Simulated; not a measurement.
# Will it converge? Nb5GaSn2

The cell (16 atoms) is Nb5GaSn2 as an experimental structure (space group I4/mcm). Source: COD entry 2020043; the sample's temperature and pressure aren't taken into account, and it need not be the stable phase.

```xyz
16
Lattice="-5.2930 5.2930 2.5885 5.2930 -5.2930 2.5885 5.2930 5.2930 -2.5885" Properties=species:S:1:pos:R:3 pbc="T T T"
Sn    7.0714    1.7784    0.0000
Sn    3.5146    1.7784    2.5885
Sn   -1.7784    3.5146    2.5885
Sn    1.7784    3.5146    0.0000
Ga    0.0000    0.0000    3.8827
Ga    0.0000    0.0000    1.2942
Nb    5.2930    0.0000    1.2942
Nb    0.0000    5.2930    1.2942
Nb    0.7664    2.3332    2.5885
Nb    2.9598    6.0594    0.0000
Nb    4.5266    2.9598    0.0000
Nb    2.3332   -0.7664    2.5885
Nb    0.7664    8.2528    0.0000
Nb    2.9598    4.5266    2.5885
Nb    4.5266   -2.9598    2.5885
Nb    2.3332    0.7664    0.0000
```

Site labels below count the atoms in this order, from 1.

The calculation used DFT, PBE, PAW, plane waves, scalar-relativistic.

```json
{
  "Plane-wave cutoff": "420 eV",
  "k-point mesh": "4×4×2 (Γ-centred)",
  "Occupations": "Fermi–Dirac smearing, 0.1 eV",
  "Spin": "off"
}
```

The starting density is a sum of atomic densities corrected by a trained network, so it is already close to self-consistency.

The mesh has less symmetry than the lattice, which lowers the symmetry of the run.

Default run: converged in 7 iterations, with no gap on the k-mesh. The search for lower states is off, and runs that name a mixer don't switch to direct minimisation.

Problem. Change to 0 bands beyond the filled ones (limit 100 iterations). Does it converge, and to what?

Solution. Input refused. inconsistent input (scf.n_extra_bands, scf.occupations.method): n_bands = 106 leaves no empty band above the 106 bands per channel that the deck's 212 electrons occupy, and the occupations search for the Fermi level (a smearing at a finite width, or tetrahedra): [...]

Problem. Change to fixed occupations (limit 100 iterations). Does it converge, and to what?

Solution. Converged in 9 iterations: free energy shifted by +15.2 meV/atom, zero-width estimate shifted by +4.3 meV/atom, but the bands overlap, so whole fillings don't suit this cell, forces change by up to 0.083 eV/Å, pressure 3.9 GPa against 4.1.

Problem. Change to k-point mesh 2x2x1 (limit 100 iterations). Does it converge, and to what?

Solution. Converged in 8 iterations: free energy shifted by -18.5 meV/atom, forces change by up to 0.380 eV/Å, pressure 4.2 GPa against 4.1.

Problem. Outcome with direct minimisation (limit 150 iterations)?

Solution. Converged in 7 iterations: the same free energy.

The run was started with:
```sh
dft run input.yaml --threads 2 --pin off --max-ram 5120MiB --backend cpu --events-out ev --progress --plain --runs-dir out
```

Machine: 2 threads of Arm Neoverse V2 (shared host).

Problem. Estimate the wall time and peak memory of the default run on this machine.

Solution. 23 s, 0.95 GiB (7 iterations, 14 k-points after symmetry).
